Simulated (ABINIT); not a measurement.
YbSi2:

```
Yb Si
1.0
     3.77100    0.00000    0.00000
    -1.88550    3.26578    0.00000
     0.00000    0.00000    4.09800
Yb Si
1 2
Direct
  0.00000 0.00000 0.00000
  0.66667 0.33333 0.50000
  0.33333 0.66667 0.50000
```

Base run:

```yaml
Program: ABINIT 10.8.3 (patched build)
Functional: LDA
Potentials_or_basis: JTH PAW LDA v2.0
Cutoff: 544 eV
k_mesh: 8 × 8 × 7
Occupations: fermi-dirac, width 0.05 eV
Spin: collinear spin, ferromagnetic start
Starting_moments: "[1.0, 0.0, 0.0] μB"
```

Its results: band gap on the k mesh none (metal or under the smearing width); pressure 9.0 GPa; net moment 0.00 μB per cell.

Q: The run is repeated on the same cell with these changes: functional from LDA to PBEsol; potentials or basis from JTH PAW LDA v2.0 to JTH PAW PBE v2.0. What comes out?

A: Band gap on the k mesh none (metal or under the smearing width); pressure 12.2 GPa; net moment 0.00 μB per cell.

Caveats: small starting moments can end in a higher magnetic state in this program; spin-orbit coupling is left out, which moves the levels of the heavy elements; without U or exact exchange the f levels are misplaced, which can close gaps and shift moments and volumes; the PAW data sets were made with another functional, which shifts forces and pressure a little (some runs).

Wall time of the runs with 3 atoms in the input: LDA band structure, 11 min; PBEsol band structure, 16 min. They ran on one thread of Arm Neoverse V2. Launch command: `abinit run.abi > log 2>&1`. Each time covers all that its run computed. The hosts were shared, so the times are rough.
